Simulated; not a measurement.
# LaAs (Fm-3m): further runs, part 2 of 2

Earlier steps stand in the parts before.

### Step 5. Electrostatic potential, r2SCAN0

run.py

```python
import json

import ase.io
import numpy as np

import dft as az

atoms = ase.io.read("POSCAR", format="vasp")

calculation = (
    az.Crystal.from_ase(atoms)
    .calculation()
    .kpoints(4, 4, 4)
    .functional("r2scan0")
    .pseudopotentials(kind="nc", accuracy="stringent")
    .occupations(method="fermi_dirac", width=0.1)
    .density()
    .potential()
    .output_files(volumetric_format="npy")
    .electron_localization_function()
    .forces()
    .stress()
    .band_table(publish=True)
)
outcome = calculation.run(threads=2, events_out="events.jsonl")

report = outcome.report
for line in open("events.jsonl"):
    event = json.loads(line)
    if event["event"] == "scf_iter":
        d = event["data"]
        print(f"SCF {d['iter']:3d}  HF = {d['harris_foulkes_ev']:.6f} eV  dr2 = {d['dr2_ev']:.2e} eV")
    elif event["event"] in ("relax_step", "md_step"):
        d = event["data"]
        print(f"{event['event']} {d['step']:3d}  E = {d['lagrangian_ev']:.6f} eV")
np.set_printoptions(precision=5, suppress=True, linewidth=110)
print("converged:", report["converged"], "after", report["n_iterations"], "iterations")
print(f"free energy {report['free_energy_ev']:.6f} eV, Fermi level {report['fermi_energy_ev']:.4f} eV")
for key in ("band_edges_ev", "magnetization_mub", "site_moments_mub", "site_moments_nc_mub", "forces_ev_ang",
                "stress_gpa"):
    if report.get(key) is not None:
        print(key, np.array(report[key]), sep="\n")
```

POSCAR

```
LaAs
1.0
    0.0000000000      3.0755000000      3.0755000000
    3.0755000000      0.0000000000      3.0755000000
    3.0755000000      3.0755000000      0.0000000000
La As
1 1
Direct
    0.5000000000      0.5000000000      0.5000000000
    0.0000000000      0.0000000000      0.0000000000
```

Potentials or basis: PseudoDojo stringent.

The run is started by

```bash
$ python run.py
```

What it wrote:

```text
DeckWarning: basis.ecutwfc = 1496.626244 eV, auto-derived from the records' recommended cutoffs: set by La (normal level)
DeckWarning: hamiltonian.xc reads the kinetic-energy density τ on the library's norm-conserving files, and those of La, As were made for PBE. This build holds files of La, As that were made for r²SCAN, which a deck under this functional can read where it names no table (hamiltonian.pseudopotentials.accuracy or source), types no xc_functional and has no exact exchange, max_exx_coeff or level of output.embedding that keeps them out [...]
DeckWarning: output.stress: scf.convergence.dr2_threshold = 1e-7 eV (the SCF's general default) is looser than the 2e-10 eV advised for a printed stress (1e-10 eV for each atom of the cell: 2). What an SCF threshold leaves in a stress goes as its square root, and in the free energy as the threshold itself, and one threshold admits the most on a small cell: of the crystals measured, under no hybrid functional and no lock of the mo [...]
DeckWarning: output.stress: scf.exx.energy_threshold = 1e-6 eV is looser than the 2e-8 eV advised for a stress under a hybrid functional (1e-8 eV for each atom of the cell: 2). Every SCF of the exchange loop can meet its threshold on dr2 while the loop round them stops early: no threshold on dr2 bounds what that leaves in the stress. Set scf.exx.energy_threshold to 2e-8 eV or tighter. The threshold is the loop's pass mark: a loop [...]
PlacementWarning: RAYON_NUM_THREADS=2 ignored (pool sized by the plan → 2); use plan(threads=…)
SCF   1  HF = -9296.971593 eV  dr2 = 2.19e+00 eV
SCF   2  HF = -9296.471239 eV  dr2 = 4.79e-01 eV
SCF   3  HF = -9296.397961 eV  dr2 = 1.53e-02 eV
SCF   4  HF = -9296.397070 eV  dr2 = 1.55e-03 eV
SCF   5  HF = -9296.396895 eV  dr2 = 4.43e-05 eV
SCF   6  HF = -9296.396857 eV  dr2 = 1.63e-06 eV
SCF   7  HF = -9296.396858 eV  dr2 = 5.81e-07 eV
SCF   8  HF = -9296.396858 eV  dr2 = 4.63e-08 eV
SCF   9  HF = -9296.396858 eV  dr2 = 3.21e-10 eV
SCF  10  HF = -9296.396858 eV  dr2 = 7.34e-12 eV
SCF   1  HF = -9236.023740 eV  dr2 = 7.87e-02 eV
SCF   2  HF = -9235.998347 eV  dr2 = 3.43e-02 eV
SCF   3  HF = -9235.982485 eV  dr2 = 2.37e-03 eV
SCF   4  HF = -9235.982451 eV  dr2 = 1.75e-03 eV
SCF   5  HF = -9235.982439 eV  dr2 = 1.60e-03 eV
SCF   6  HF = -9235.994204 eV  dr2 = 2.23e-03 eV
SCF   7  HF = -9235.993784 eV  dr2 = 8.90e-04 eV
SCF   8  HF = -9235.999150 eV  dr2 = 3.84e-03 eV
SCF   9  HF = -9235.998327 eV  dr2 = 8.79e-04 eV
SCF  10  HF = -9236.000745 eV  dr2 = 6.31e-04 eV
SCF  11  HF = -9236.000580 eV  dr2 = 1.65e-04 eV
SCF  12  HF = -9236.000983 eV  dr2 = 3.54e-05 eV
SCF   1  HF = -9236.001524 eV  dr2 = 6.05e-06 eV
SCF   2  HF = -9236.001523 eV  dr2 = 1.87e-06 eV
SCF   3  HF = -9236.001523 eV  dr2 = 1.67e-06 eV
SCF   4  HF = -9236.001564 eV  dr2 = 1.20e-07 eV
SCF   5  HF = -9236.001564 eV  dr2 = 3.29e-08 eV
SCF   6  HF = -9236.001564 eV  dr2 = 3.25e-08 eV
SCF   7  HF = -9236.001564 eV  dr2 = 5.68e-09 eV
converged: True after 29 iterations
free energy -9236.001565 eV, Fermi level 10.6301 eV
magnetization_mub
0.0
forces_ev_ang
[[ 0. -0.  0.]
 [-0. -0.  0.]]
stress_gpa
[[ 1.84618 -0.      -0.     ]
 [ 0.       1.84618 -0.     ]
 [ 0.      -0.       1.84618]]
```

Run time: 2.3 min. Hardware: 2 threads of Arm Neoverse V2, shared host; peak memory 4.3 GiB.

What came out:

* Free energy: -9236.0016 eV
* Pressure: 1.8 GPa
* Band gap on the k mesh: 0.59 eV, indirect (least direct gap 1.15 eV)

Caveat: the k mesh is coarse (spacing up to 0.44 Å⁻¹), so the values aren't converged, least of all with exact exchange; the meta-GGA runs on potentials made for a GGA; the magnetic or orbital state may not be the lowest; the potentials were made for another functional, which shifts forces and pressure; spin-orbit coupling is left out, which moves the levels of the heavy elements; the thresholds are loose for stress.

### Step 6. Summary

| task | level | potentials or basis | cell | k mesh | cutoff (eV) | smearing | driver | mesh quality | gap on the mesh (eV) | pressure (GPa) |
| --- | --- | --- | --- | --- | --- | --- | --- | --- | --- | --- |
| relaxation of the atoms | BLYP | built-in PAW polarizable | atoms relaxed from: atoms moved at random, drawn with an rms of 0.15 Å | 6 × 6 × 6 | 420 | cold 0.1 eV | chain | not flagged | - | 5.1 |
| relaxation of the atoms | BLYP | built-in PAW polarizable | atoms relaxed from: atoms moved at random, drawn with an rms of 0.15 Å | 6 × 6 × 6 | 420 | cold 0.1 eV | - | not flagged | - | 5.1 |
| single point | B3LYP+D3(BJ) | built-in PAW earlier set | as given | 5 × 5 × 5 | 600 | methfessel-paxton 0.1 eV | calculator | not flagged | 0.68 | -0.6 |
| electrostatic potential | r2SCAN0 | PseudoDojo stringent | as given | 4 × 4 × 4 | 1497 | fermi-dirac 0.1 eV | chain | coarse | 0.59 | 1.8 |

Alike in all rows: no spin polarisation.

Caveats: some runs use coarse meshes; the thresholds are loose for stress; the potentials were made for another functional, which shifts forces and pressure (some runs); the magnetic or orbital state may not be the lowest (some runs); spin-orbit coupling is left out, which moves the levels of the heavy elements (some runs); the PAW data sets come from PBE, with cores solved anew for the run's functional, which leaves a small shift of forces and pressure (some runs); odd divisions of the mesh miss points on the zone boundary, where band edges often lie, so the gap on the mesh can be too wide (some runs); the meta-GGA runs on potentials made for a GGA (some runs).

Total energies depend on the potentials used, so only differences within one code and one set of settings carry meaning.
